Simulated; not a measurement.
A plane-wave DFT run (scalar-relativistic PAW potentials unless the input names others): input and command.

```yaml
crystal:
  lattice:
    - [3.7193049553, 0.0, 0.0]
    - [0.0, 3.7193049553, 0.0]
    - [0.0, 0.0, 5.0924642483]
  atoms:
    - { symbol: Ti, position: [0.5, 0.5, 0.5163978128] }
    - { symbol: Pb, position: [0.0, 0.0, 0.9575124278] }
    - { symbol: O, position: [0.5, 0.5, 0.1522907012] }
    - { symbol: O, position: [0.5, 0.0, 0.6274995291] }
    - { symbol: O, position: [0.0, 0.5, 0.6274995291] }
basis:
  ecutwfc: 30
kpoints:
  mp_grid: { grid: [8, 8, 6] }
hamiltonian:
  xc: pbe
scf:
  occupations: { method: gaussian, width: 0.05 }
  max_iter: 60
output:
  forces: true
  eigenvalues: true
  stress: true
```

```bash
dft run input.yaml --threads 1 --pin off --max-ram 2560MiB --backend cpu --events-out ev --progress --plain --runs-dir out
```

Abridged log:
```
Basis set: ecut = 30 eV, 29 PW (Γ), exchange–correlation on 16×16×20 points (8 copies of the dense FFT grid, shifted against one another)
Bands: 24, of which v1, the nominal top of the filled ones, is band 22 counted from 1 (21 counted from 0)
Symmetry: 8 space group operations
k-points: 60 of 384 (time reversal used)
SCF iter   1: F=—  HF=-15330.235273 eV  |F-HF|=—  |Δ(HF+E_count)|=         —  Δρ=1.17e0  dr2=1.15e3  ethr=1.77e-3  ⟨swp⟩=1.0  Hψ=1585  notcnv=0
SCF iter   2: F=—  HF=-14603.754537 eV  |F-HF|=—  |Δ(HF+E_count)|=    7.26e2  Δρ=1.94e-1  dr2=4.11e1  ethr=1.77e-3  ⟨swp⟩=1.0  Hψ=1585  notcnv=0
SCF iter   3: F=—  HF=-14597.062062 eV  |F-HF|=—  |Δ(HF+E_count)|=    6.69e0  Δρ=1.11e-1  dr2=1.92e1  ethr=1.77e-3  ⟨swp⟩=1.0  Hψ=1585  notcnv=0
SCF iter   4: F=—  HF=-14586.408373 eV  |F-HF|=—  |Δ(HF+E_count)|=    1.07e1  Δρ=3.33e-2  dr2=3.38e0  ethr=1.77e-3  ⟨swp⟩=1.2  Hψ=1826  notcnv=0
SCF iter   5: F=—  HF=-14584.453785 eV  |F-HF|=—  |Δ(HF+E_count)|=    1.95e0  Δρ=1.34e-2  dr2=4.76e-1  ethr=1.77e-3  ⟨swp⟩=1.2  Hψ=1712  notcnv=0
SCF iter   6: F=—  HF=-14584.161770 eV  |F-HF|=—  |Δ(HF+E_count)|=   2.92e-1  Δρ=4.57e-3  dr2=2.67e-2  ethr=1.08e-3  ⟨swp⟩=1.4  Hψ=1729  notcnv=0
SCF iter   7: F=—  HF=-14584.145282 eV  |F-HF|=—  |Δ(HF+E_count)|=   1.65e-2  Δρ=1.44e-3  dr2=3.76e-3  ethr=6.07e-5  ⟨swp⟩=1.3  Hψ=1605  notcnv=0
SCF iter   8: F=—  HF=-14584.143005 eV  |F-HF|=—  |Δ(HF+E_count)|=   2.28e-3  Δρ=5.25e-4  dr2=6.54e-4  ethr=8.56e-6  ⟨swp⟩=1.6  Hψ=1628  notcnv=0
SCF iter   9: F=—  HF=-14584.142595 eV  |F-HF|=—  |Δ(HF+E_count)|=   4.10e-4  Δρ=1.60e-4  dr2=6.04e-5  ethr=1.49e-6  ⟨swp⟩=1.7  Hψ=1809  notcnv=0
SCF iter  10: F=—  HF=-14584.013075 eV  |F-HF|=—  |Δ(HF+E_count)|=   1.30e-1  Δρ=1.19e-4  dr2=1.12e-5  ethr=1.37e-7  ⟨swp⟩=2.1  Hψ=2419  notcnv=0
SCF iter  11: F=—  HF=-14584.013070 eV  |F-HF|=—  |Δ(HF+E_count)|=   5.04e-6  Δρ=3.92e-5  dr2=1.55e-6  ethr=2.53e-8  ⟨swp⟩=1.6  Hψ=1510  notcnv=0
SCF iter  12: F=—  HF=-14584.013069 eV  |F-HF|=—  |Δ(HF+E_count)|=   1.00e-6  Δρ=1.38e-5  dr2=1.17e-7  ethr=3.52e-9  ⟨swp⟩=1.7  Hψ=1679  notcnv=0
SCF iter  13: F=-14584.013069 eV  HF=-14584.013069 eV  |F-HF|=6.62e-9  |Δ(HF+E_count)|=   3.88e-8  Δρ=4.73e-6  dr2=1.38e-8  ethr=2.27e-10  ⟨swp⟩=2.3  Hψ=3024  notcnv=0
Error: refused after 13 iterations: one_centre_occupation = 2.03e0 (threshold 2.00e0); read on the Pb atom at site 1 (counted from 0), in its partial waves of l = 1. The loop had accepted its state. The figure is how many electrons the atom's PAW partial-wave expansion lays in one spin orbital inside its sphere. Of a state that the partial waves describe, at an atom whose sphere does not reach far into another's, it is at most what a level can hold: about one, and more with the corrected tetrahedra; the threshold leaves room over one. Most likely the run has filled a ghost state, a level that  ...
```

**Question.** Find the fault.

**Answer.** The fault is a cutoff far too low (basis.ecutwfc: 420 → 30, the first being the value of the sound run). Setting it back cures it. The log, from which this was withheld above, says: «Warning: basis.ecutwfc = 30 eV is below the records' recommended 420 eV, and the density's cutoff is lower with it unless basis.ecutrho_ratio is high enough to keep the records' density cutoff: compare with a run at a higher cutoff» «the highest band holds 2.000e0 of 2 at k-index 59, k = (-0.5000, -0.5000, -0.5000), over the threshold 1e-3 (by scf.eigensolver.empty_state_threshold) — increase scf.n_extra_bands (the smallest k-point's basis holds no whole level more: raise basis.ecutwfc first)» The SCF loop closed, but the program refused the state that it reached. A reference run from the same start on usual settings converged with pressure 0.60 GPa, largest force 1.981 eV/Å, gap on the mesh 1.71 eV.

It took 1.4 s on 1 thread of AMD EPYC 7R43 64-Core Processor (Zen 3), on a shared host, peak memory 0.31 GiB.